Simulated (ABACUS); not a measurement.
# In (I4/mmm) in ABACUS: notebook

Runs on In. Level: PBE. Tasks: equation of state.

Program: ABACUS 3.10.1. These are calculated values, not measurements. Logs are shortened: lines on timing, memory, paths and dates and some standing lists are left out, and cuts for length are marked.

## 1. The structure

The structure is tetragonal, space group I4/mmm (No. 139). The conventional cell has a = 3.251 Å, b = 3.251 Å, c = 4.947 Å, α = 90.00°, β = 90.00°, γ = 90.00°. Around In (site symmetry 4/mmm) lie 12 In at 3.25 to 3.38 Å.

## 2. Equation of state, PBE, 24.57 Å³/atom (volume scaled by 0.94)

The input, INPUT:

```
INPUT_PARAMETERS
suffix              In
calculation         scf
basis_type          lcao
pseudo_dir          ./
orbital_dir         ./
symmetry            1
dft_functional      pbe
ecutwfc             100
pseudo_rcut         10
nspin               1
nbands              11
ks_solver           genelpa
smearing_method     fd
smearing_sigma      0.00367493
scf_thr             1e-07
scf_nmax            100
mixing_type         broyden
mixing_beta         0.7
cal_force           1
cal_stress          1
out_mul             1
```

The input, STRU:

```
ATOMIC_SPECIES
In 114.8180 In.upf

NUMERICAL_ORBITAL
In_confined-atom_8au_3s3p3d1f.orb

LATTICE_CONSTANT
1.8897261246

LATTICE_VECTORS
-1.5922878321 1.5922878321 2.4232021571
1.5922878321 -1.5922878321 2.4232021571
1.5922878321 1.5922878321 -2.4232021571

ATOMIC_POSITIONS
Direct

In
0.0
1
0.0000000000 0.0000000000 0.0000000000 1 1 1
```

The input, KPT:

```
K_POINTS
0
Gamma
11 11 11 0 0 0
```

Potentials or basis: PseudoDojo NC SR 0.4.1 PBE standard, TZDP LCAO (the cutoffs set its grid).

Launch:

```bash
OMP_NUM_THREADS=1 mpirun -np 4 abacus > log
```

running log:

```text
ABACUS v3.10.1

               Atomic-orbital Based Ab-initio Computation at UStc

 ------------------------------------------------------------------------------------

 READING GENERAL INFORMATION
                           global_out_dir = OUT.In/
                           global_in_card = INPUT
                               pseudo_dir = ./
                              orbital_dir = ./
                                    DSIZE = 4
                                    GSIZE = 1

 READING UNITCELL INFORMATION
                                    ntype = 1
                  lattice constant (Bohr) = 1.88973
              lattice constant (Angstrom) = 1

 READING ATOM TYPE 1
                               atom label = In
                      L=0, number of zeta = 3
                      L=1, number of zeta = 3
                      L=2, number of zeta = 3
                      L=3, number of zeta = 1
             number of atom for this type = 1

                        TOTAL ATOM NUMBER = 1
DIRECT COORDINATES
    atom                   x                   y                   z     mag                  vx                  vy                  vz
taud_In1            0.0000000000        0.0000000000        0.0000000000  0.0000        0.0000000000        0.0000000000        0.0000000000

                          Volume (Bohr^3) = 165.84
                             Volume (A^3) = 24.5749

 Lattice vectors: (Cartesian coordinate: in unit of a_0)
             -1.59229            +1.59229             +2.4232
             +1.59229            -1.59229             +2.4232
             +1.59229            +1.59229             -2.4232
 Reciprocal vectors: (Cartesian coordinate: in unit of 2 pi/a_0)
                   +0           +0.314014           +0.206339
            +0.314014                  +0           +0.206339
            +0.314014           +0.314014                  +0
 The esolver type has been set to : ksdft_lcao

                PAO radial cut off (Bohr) = 10

 Read in pseudopotential file is In.upf
                     pseudopotential type = NC
          exchange-correlation functional = PBE
                 nonlocal core correction = 1
                        valence electrons = 13
                                     lmax = 2
                           number of zeta = 3
                     number of projectors = 6
                           L of projector = 0
                           L of projector = 0
                           L of projector = 1
                           L of projector = 1
                           L of projector = 2
                           L of projector = 2
     initial pseudo atomic orbital number = 9

 SETUP THE ELECTRONS NUMBER
            electron number of element In = 13
      total electron number of element In = 13
            AUTOSET number of electrons:  = 13
                           occupied bands = 7
                                   NLOCAL = 34
                                   NBANDS = 11
                                   NBANDS = 11
                                   NLOCAL = 34

%%%%%%%%%%%%%%%%%%%%%%%%%%%%%%%%%%%%%%%%%%%%%%%%%%%%%%%%%%%%%%%%%%%%%%%%%%%%%%%%%%%%%%%%%%%%%%%%%%%%%%%%%%
 Warning: the number of valence electrons in pseudopotential > 3 for In: [Kr] 4d10 5s2 5p1
 Pseudopotentials with additional electrons can yield (more) accurate outcomes, but may be less efficient.
 If you're confident that your chosen pseudopotential is appropriate, you can safely ignore this warning.
%%%%%%%%%%%%%%%%%%%%%%%%%%%%%%%%%%%%%%%%%%%%%%%%%%%%%%%%%%%%%%%%%%%%%%%%%%%%%%%%%%%%%%%%%%%%%%%%%%%%%%%%%%

 SETUP THE PLANE WAVE BASIS
 energy cutoff for charge/potential (unit:Ry) = 400
            fft grid for charge/potential = [ 40, 40, 40 ]
                        fft grid division = [ 5, 5, 5 ]
        big fft grid for charge/potential = [ 8, 8, 8 ]
                                     nbxx = 128
                                     nrxx = 16000

 SETUP PLANE WAVES FOR CHARGE/POTENTIAL
                    number of plane waves = 22381
                         number of sticks = 1235

 PARALLEL PW FOR CHARGE/POTENTIAL
     PROC   COLUMNS(POT)             PW
        1            309           5596
        2            308           5595
        3            309           5595
        4            309           5595
 --------------- sum -------------------
        4           1235          22381
                            number of |g| = 1230
                                  max |g| = 36.1788
                                  min |g| = 0

----------- Double Check Mixing Parameters Begin ------------
mixing_type: broyden
[... 48 lines left out ...]
                                    ibrav = 6
                       right hand lattice = 1
                        ROTATION MATRICES = 16
                               nkstot_ibz = 126
K-POINTS REDUCTION ACCORDING TO SYMMETRY
     IBZ    DIRECT_X    DIRECT_Y    DIRECT_Z  WEIGHT  ibz2bz
       1  0.00000000  0.00000000  0.00000000  0.0008       0
       2 -0.09090909  0.00000000  0.09090909  0.0060       1
       3 -0.18181818  0.00000000  0.18181818  0.0060       2
       4 -0.27272727  0.00000000  0.27272727  0.0060       3
       5 -0.36363636  0.00000000  0.36363636  0.0060       4
       6 -0.45454545  0.00000000  0.45454545  0.0060       5
[... 22 lines left out ...]
      29 -0.27272727  0.36363636 -0.09090909  0.0120      40
      30 -0.27272727  0.27272727  0.00000000  0.0030      41
[... 96 further k points ...]

                               nkstot now = 126
[... K-POINTS DIRECT COORDINATES: 126 rows ...]

           k-point number in this process = 126
       minimum distributed K point number = 126
[... stars of the k points ...]

[... K-POINTS CARTESIAN COORDINATES: 126 rows ...]

[... K-POINTS DIRECT COORDINATES: 126 rows ...]

 SETUP PLANE WAVES FOR WAVE FUNCTIONS
     energy cutoff for wavefunc (unit:Ry) = 100
              fft grid for wave functions = [ 40, 40, 40 ]
                    number of plane waves = 4265
                         number of sticks = 411

 PARALLEL PW FOR WAVE FUNCTIONS
     PROC   COLUMNS(POT)             PW
        1            103           1067
        2            103           1067
        3            103           1066
        4            102           1065
 --------------- sum -------------------
        4            411           4265

 SET NONLOCAL PSEUDOPOTENTIAL PROJECTORS
 max number of nonlocal projetors among all species is 6

 -------------------------------------------
 SELF-CONSISTENT
 -------------------------------------------

 SETUP SEARCHING RADIUS FOR PROGRAM TO SEARCH ADJACENT ATOMS
                  longest orb rcut (Bohr) = 8
   longest nonlocal projector rcut (Bohr) = 2.42
                     search radius (Bohr) = 20.8
              searching radius is (Bohr)) = 20.8
         searching radius unit is (Bohr)) = 1.89
                         PeriodicBoundary = 1
                        Radius(unit:lat0) = 11
                                   glayer = [ 6, 6, 6 ]
                             glayer_minus = [ 5, 5, 5 ]

Find the coordinate range of the input atom(unit:lat0).
                                  min_tau = [ -23.9, -23.9, -36.3 ]
                                  max_tau = [ 23.9, 23.9, 36.3 ]
                                BoxNumber = [ 11, 11, 11 ]

 SETUP EXTENDED REAL SPACE GRID FOR GRID INTEGRATION
                          real space grid = [ 40, 40, 40 ]
                 big cell numbers in grid = [ 8, 8, 8 ]
             meshcell numbers in big cell = [ 5, 5, 5 ]
                        extended fft grid = [ 13, 13, 16 ]
                dimension of extened grid = [ 35, 35, 41 ]
                            UnitCellTotal = 150
              Atom number in sub-FFT-grid = 1
    Local orbitals number in sub-FFT-grid = 34
                                ParaV.nnr = 26877
                                 init_chg = atomic

 LCAO ALGORITHM --------------- ION=   1  ELEC=   1--------------------------------

 Density error is 0.0231044252201
----------------------------------------------------------
     Energy           Rydberg                 eV
----------------------------------------------------------
 E_KohnSham     -132.8984866068      -1808.1766734288
 E_Harris       -133.5464047034      -1816.9920513807
 E_Fermi        0.8551299086         11.6346392876
----------------------------------------------------------
[... 69 lines left out ...]
 Density error is 4.02478492922e-09
----------------------------------------------------------
     Energy           Rydberg                 eV
----------------------------------------------------------
 E_KohnSham     -132.8998304338      -1808.1949571337
 E_KS(sigma->0) -132.8997055745      -1808.1932583351
 E_Harris       -132.8998303835      -1808.1949564487
 E_band         -0.6743160092        -9.1745399781
 E_one_elec     -30.4370049316       -414.1166971237
 E_Hartree      26.4696144824        360.1375808238
 E_xc           -40.0987743044       -545.5718133554
 E_Ewald        -88.8334159615       -1208.6406298812
 E_entropy(-TS) -0.0002497187        -0.0033975972
 E_descf        0.0000000000         0.0000000000
 E_exx          0.0000000000         0.0000000000
 E_Fermi        0.8476335212         11.5326457037
----------------------------------------------------------

 charge density convergence is achieved
 final etot is -1808.1949571 eV
 EFERMI = 11.532645704 eV

 STATE ENERGY(eV) AND OCCUPATIONS    NSPIN == 1
 1/126 kpoint (Cartesian) = 0.0000 0.0000 0.0000 (706 pws)
       1       -3.38013     0.00150263
       2       -3.25250     0.00150263
       3       -3.25250     0.00150263
       4       -3.15458     0.00150263
       5       -3.04106     0.00150263
       6        1.48518     0.00150263
       7        22.7985        0.00000
       8        22.7985        0.00000
       9        23.0574        0.00000
      10        26.0004        0.00000
      11        26.1169        0.00000
[... 53 lines left out ...]
 6/126 kpoint (Cartesian) = 0.14273 0.0000 -0.093790 (709 pws)
       1       -3.38471      0.0120210
       2       -3.33442      0.0120210
       3       -3.23553      0.0120210
       4       -2.94068      0.0120210
       5       -2.89909      0.0120210
       6        6.37957      0.0120210
       7        8.66950      0.0120210
       8        19.5621    2.17217e-72
       9        21.2429    5.46211e-87
      10        23.4103        0.00000
      11        24.6456        0.00000

[... levels at 120 further k points ...]

 correction force for each atom along direction 1 is 1.49197e-14
 correction force for each atom along direction 2 is 3.94030e-15
 correction force for each atom along direction 3 is -1.15216e-14
------------------------------------------------------------------------------------------
 TOTAL-FORCE (eV/Angstrom)
------------------------------------------------------------------------------------------
                       In1         0.0000000000         0.0000000000         0.0000000000
------------------------------------------------------------------------------------------

----------------------------------------------------------------
 TOTAL-STRESS (KBAR)
----------------------------------------------------------------
        56.3702672097        -0.0000000000        -0.0000000000
        -0.0000000000        56.3702672097         0.0000000000
         0.0000000000         0.0000000000        47.8078012544
----------------------------------------------------------------
 TOTAL-PRESSURE: 53.516112 KBAR

 --------------------------------------------
 !FINAL_ETOT_IS -1808.1949571336517693 eV
 --------------------------------------------
```

Wall time 7.5 s (4 MPI ranks of Intel Xeon at 2.60GHz (Ice Lake), shared host); peak memory 0.44 GiB.

Results:

```yaml
Free_energy: -1808.1950 eV
Pressure: 5.4 GPa
Band_gap_on_the_k_mesh: none (metal or under the smearing width)
```

Caveat: the atomic orbitals were generated for these runs and aren't a published set; the basis of atomic orbitals isn't converged, which shifts pressures, moduli and gaps.

## 3. Equation of state, PBE, 25.10 Å³/atom (volume scaled by 0.96)

INPUT is that of step 2.

The input, STRU:

```
ATOMIC_SPECIES
In 114.8180 In.upf

NUMERICAL_ORBITAL
In_confined-atom_8au_3s3p3d1f.orb

LATTICE_CONSTANT
1.8897261246

LATTICE_VECTORS
-1.6035014962 1.6035014962 2.4402675233
1.6035014962 -1.6035014962 2.4402675233
1.6035014962 1.6035014962 -2.4402675233

ATOMIC_POSITIONS
Direct

In
0.0
1
0.0000000000 0.0000000000 0.0000000000 1 1 1
```

KPT is that of step 2.

Potentials or basis: PseudoDojo NC SR 0.4.1 PBE standard, TZDP LCAO (the cutoffs set its grid).

Launch:

```bash
OMP_NUM_THREADS=1 mpirun -np 4 abacus > log
```

Wall time 9.6 s (4 MPI ranks of Intel Xeon at 2.60GHz (Ice Lake), shared host); peak memory 0.44 GiB.

It converged, with:

* Free energy: -1808.2104 eV
* Pressure: 4.2 GPa
* Band gap on the k mesh: none (metal or under the smearing width)

Caveat: the atomic orbitals were generated for these runs and aren't a published set; the basis of atomic orbitals isn't converged, which shifts pressures, moduli and gaps.

## 4. Equation of state, PBE, 25.62 Å³/atom (volume scaled by 0.98)

INPUT is that of step 3.

The input, STRU:

```
ATOMIC_SPECIES
In 114.8180 In.upf

NUMERICAL_ORBITAL
In_confined-atom_8au_3s3p3d1f.orb

LATTICE_CONSTANT
1.8897261246

LATTICE_VECTORS
-1.6145604767 1.6145604767 2.4570974863
1.6145604767 -1.6145604767 2.4570974863
1.6145604767 1.6145604767 -2.4570974863

ATOMIC_POSITIONS
Direct

In
0.0
1
0.0000000000 0.0000000000 0.0000000000 1 1 1
```

KPT is that of step 3.

Launch:

```bash
OMP_NUM_THREADS=1 mpirun -np 4 abacus > log
```

It took 9.3 s on 4 MPI ranks of Intel Xeon at 2.60GHz (Ice Lake), shared host; peak memory 0.44 GiB.

Results (log left out):

```
Free energy            : -1808.2222 eV
Pressure               : 3.1 GPa
Band gap on the k mesh : none (metal or under the smearing width)
```

Caveat: the atomic orbitals were generated for these runs and aren't a published set; the basis of atomic orbitals isn't converged, which shifts pressures, moduli and gaps.

## 5. Equation of state, PBE, 26.14 Å³/atom

INPUT is that of step 4.

The input, STRU:

```
ATOMIC_SPECIES
In 114.8180 In.upf

NUMERICAL_ORBITAL
In_confined-atom_8au_3s3p3d1f.orb

LATTICE_CONSTANT
1.8897261246

LATTICE_VECTORS
-1.6254700000 1.6254700000 2.4737000000
1.6254700000 -1.6254700000 2.4737000000
1.6254700000 1.6254700000 -2.4737000000

ATOMIC_POSITIONS
Direct

In
0.0
1
0.0000000000 0.0000000000 0.0000000000 1 1 1
```

KPT is that of step 4.

Launch:

```bash
OMP_NUM_THREADS=1 mpirun -np 4 abacus > log
```

Run time: 9.5 s. Hardware: 4 MPI ranks of Intel Xeon at 2.60GHz (Ice Lake), shared host; peak memory 0.44 GiB.

The run converged. Its results:

```
Free energy            : -1808.2308 eV
Pressure               : 2.2 GPa
Band gap on the k mesh : none (metal or under the smearing width)
```

Caveat: the atomic orbitals were generated for these runs and aren't a published set; the basis of atomic orbitals isn't converged, which shifts pressures, moduli and gaps.

## 6. Equation of state, PBE, 26.67 Å³/atom (volume scaled by 1.02)

INPUT is that of step 5.

The input, STRU:

```
ATOMIC_SPECIES
In 114.8180 In.upf

NUMERICAL_ORBITAL
In_confined-atom_8au_3s3p3d1f.orb

LATTICE_CONSTANT
1.8897261246

LATTICE_VECTORS
-1.6362350157 1.6362350157 2.4900825966
1.6362350157 -1.6362350157 2.4900825966
1.6362350157 1.6362350157 -2.4900825966

ATOMIC_POSITIONS
Direct

In
0.0
1
0.0000000000 0.0000000000 0.0000000000 1 1 1
```

KPT is that of step 5.

Potentials or basis: PseudoDojo NC SR 0.4.1 PBE standard, TZDP LCAO (the cutoffs set its grid).

Launch:

```bash
OMP_NUM_THREADS=1 mpirun -np 4 abacus > log
```

Run time: 9 s. Hardware: 4 MPI ranks of Intel Xeon at 2.60GHz (Ice Lake), shared host; peak memory 0.44 GiB.

The run converged. Its results:

| Quantity | Value |
| --- | --- |
| Free energy | -1808.2365 eV |
| Pressure | 1.3 GPa |
| Band gap on the k mesh | none (metal or under the smearing width) |

Caveat: the atomic orbitals were generated for these runs and aren't a published set; the basis of atomic orbitals isn't converged, which shifts pressures, moduli and gaps.

## 7. Equation of state, PBE, 27.19 Å³/atom (volume scaled by 1.04)

INPUT is that of step 6.

The input, STRU:

```
ATOMIC_SPECIES
In 114.8180 In.upf

NUMERICAL_ORBITAL
In_confined-atom_8au_3s3p3d1f.orb

LATTICE_CONSTANT
1.8897261246

LATTICE_VECTORS
-1.6468602161 1.6468602161 2.5062524172
1.6468602161 -1.6468602161 2.5062524172
1.6468602161 1.6468602161 -2.5062524172

ATOMIC_POSITIONS
Direct

In
0.0
1
0.0000000000 0.0000000000 0.0000000000 1 1 1
```

KPT is that of step 6.

Launch:

```bash
OMP_NUM_THREADS=1 mpirun -np 4 abacus > log
```

It took 8.7 s on 4 MPI ranks of Intel Xeon at 2.60GHz (Ice Lake), shared host; peak memory 0.44 GiB.

The run converged. Its results:

```
Free energy            : -1808.2396 eV
Pressure               : 0.6 GPa
Band gap on the k mesh : none (metal or under the smearing width)
```

Caveat: the atomic orbitals were generated for these runs and aren't a published set; the basis of atomic orbitals isn't converged, which shifts pressures, moduli and gaps.

## 8. Equation of state, PBE, 27.71 Å³/atom (volume scaled by 1.06)

INPUT is that of step 7.

The input, STRU:

```
ATOMIC_SPECIES
In 114.8180 In.upf

NUMERICAL_ORBITAL
In_confined-atom_8au_3s3p3d1f.orb

LATTICE_CONSTANT
1.8897261246

LATTICE_VECTORS
-1.6573500545 1.6573500545 2.5222162388
1.6573500545 -1.6573500545 2.5222162388
1.6573500545 1.6573500545 -2.5222162388

ATOMIC_POSITIONS
Direct

In
0.0
1
0.0000000000 0.0000000000 0.0000000000 1 1 1
```

KPT is that of step 7.

Launch:

```bash
OMP_NUM_THREADS=1 mpirun -np 4 abacus > log
```

Run time: 8.5 s. Hardware: 4 MPI ranks of Intel Xeon at 2.60GHz (Ice Lake), shared host; peak memory 0.44 GiB.

The run converged. Its results:

```
Free energy            : -1808.2406 eV
Pressure               : -0.1 GPa
Band gap on the k mesh : none (metal or under the smearing width)
```

Caveat: the atomic orbitals were generated for these runs and aren't a published set; the basis of atomic orbitals isn't converged, which shifts pressures, moduli and gaps.

## 9. Equation of state, PBE

Potentials or basis: PseudoDojo NC SR 0.4.1 PBE standard, TZDP LCAO (the cutoffs set its grid).

This step only gathers the single runs of the series.

Results:

```
Equilibrium volume                        : 27.68 Å³/atom (rough: see the caveat)
Bulk modulus at fixed shape and positions : 33 GPa (rough)
```

Energy against volume, from the lowest point:
| volume (Å³/atom) | energy (meV/atom) |
| --- | --- |
| 24.575 | 45.64 |
| 25.098 | 30.17 |
| 25.621 | 18.41 |
| 26.144 | 9.81 |
| 26.666 | 4.07 |
| 27.189 | 0.97 |
| 27.712 | 0.00 |

Caveat: the atomic orbitals were generated for these runs and aren't a published set; the minimum lies near or beyond the end of the volumes run; the cell was scaled at fixed shape and fractional positions, which overstates the stiffness of a crystal with free parameters, most of all of layers and chains; the basis of atomic orbitals isn't converged, which shifts pressures, moduli and gaps.
